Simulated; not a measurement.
# Electrostatic potentials at the S nuclei in Hg3S2Cl2

Cell: a Materials Project structure (computed, not necessarily an observed phase), atoms as given.

Space group Pmc2_1 (No. 26); a = 4.6909, b = 9.6538, c = 9.0794 Å.

| site | Wyckoff | site symmetry | x | y | z |
| --- | --- | --- | --- | --- | --- |
| Hg1 | 2a | m.. | 0.0000 | 0.7830 | 0.7732 |
| Hg3 | 2a | m.. | 0.0000 | 0.4821 | 0.5244 |
| Hg5 | 2b | m.. | 0.5000 | 0.7800 | 0.3508 |
| S7 | 2a | m.. | 0.0000 | 0.7355 | 0.5088 |
| S8 | 2a | m.. | 0.0000 | 0.2370 | 0.5318 |
| Cl11 | 2b | m.. | 0.5000 | 0.9928 | 0.7318 |
| Cl13 | 2b | m.. | 0.5000 | 0.4743 | 0.7763 |

One atom of each set is listed.

Computed with an electronic-structure code: DFT, PBE, plane waves and PAW, scalar-relativistic, 420 eV cutoff, Γ-centred 6×3×3 k-points, Fermi–Dirac smearing 0.02 eV.

The potential at a nucleus is that of all electrons and the other nuclei. A higher potential binds the core electrons more strongly, so differences between sites of one element are the initial-state part of core-level shifts.

Q: Rank the S sites by the potential at the nucleus, lowest first, and give each against the lowest.
A. S7: 4 Hg at 2.44–2.78 Å
B. S8: 2 Hg at 2.36–2.37 Å, angle 93°

A: B (0.00 V), A (1.03 V).

Time and hardware: the run behind this (14 atoms in its input) took 2 min (wall time) on one thread of Arm Neoverse V1. The command was `dft run input.yaml --threads 1 --pin off --max-ram 2560MiB --backend cpu --events-out ev --progress --plain --runs-dir out`. The host was shared, so the time is rough. The program was a development build.
